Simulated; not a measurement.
**PbF4 with different potentials**

System: PbF4, a cell derived from the structure in space group 139 by a strain and random displacements, 5 atoms in the cell.

```yaml
crystal:
  lattice:
    - [4.21857, -0.03017, 0.03188]
    - [-0.03017, 4.20799, 0.00923]
    - [-2.06406, -2.08019, 4.06074]
  atoms:
    - { symbol: F, position: [0.62079, 0.35779, 0.94510] }
    - { symbol: F, position: [0.11983, 0.90225, 0.95606] }
    - { symbol: F, position: [0.37320, 0.62040, 0.45463] }
    - { symbol: F, position: [0.86014, 0.14349, 0.45142] }
    - { symbol: Pb, position: [0.36934, 0.10496, 0.44241] }
```
Lattice in Å, positions in fractions of it.

All runs use PBE; k-mesh 3×3×3 Γ-centred; Fermi–Dirac smearing of 0.15 eV; no spin polarisation; no spin–orbit coupling. The program's pressures include its basis correction.

```json
{"run": "built-in PAW hard set, 700 eV", "pressure (GPa)": "6.17", "Fx on Pb5 (eV/Å)": "-0.859"}
{"run": "unnamed code hand-made PAW, 1050 eV", "pressure (GPa)": "6.21", "Fx on Pb5 (eV/Å)": "-0.861"}
{"run": "built-in PAW soft set 1, 420 eV", "pressure (GPa)": "6.14", "Fx on Pb5 (eV/Å)": "-0.859"}
```

Task: What does the all-electron calculation give for these quantities?

Result: all-electron LAPW, inner shells by Dirac's equation: pressure 6.22 GPa, Fx on Pb5 -0.861 eV/Å. All forces:

| atom | Fx (eV/Å) | Fy (eV/Å) | Fz (eV/Å) |
| --- | --- | --- | --- |
| F1 | -0.111 | 0.152 | -0.784 |
| F2 | -0.014 | -0.203 | -0.096 |
| F3 | -0.056 | -0.408 | 0.022 |
| F4 | 1.041 | -0.010 | 0.030 |
| Pb5 | -0.861 | 0.469 | 0.828 |

The k-mesh is modest, so these values aren't fully converged in k. Spin–orbit coupling is left out, which matters for 6p elements such as Tl, Pb and Bi.
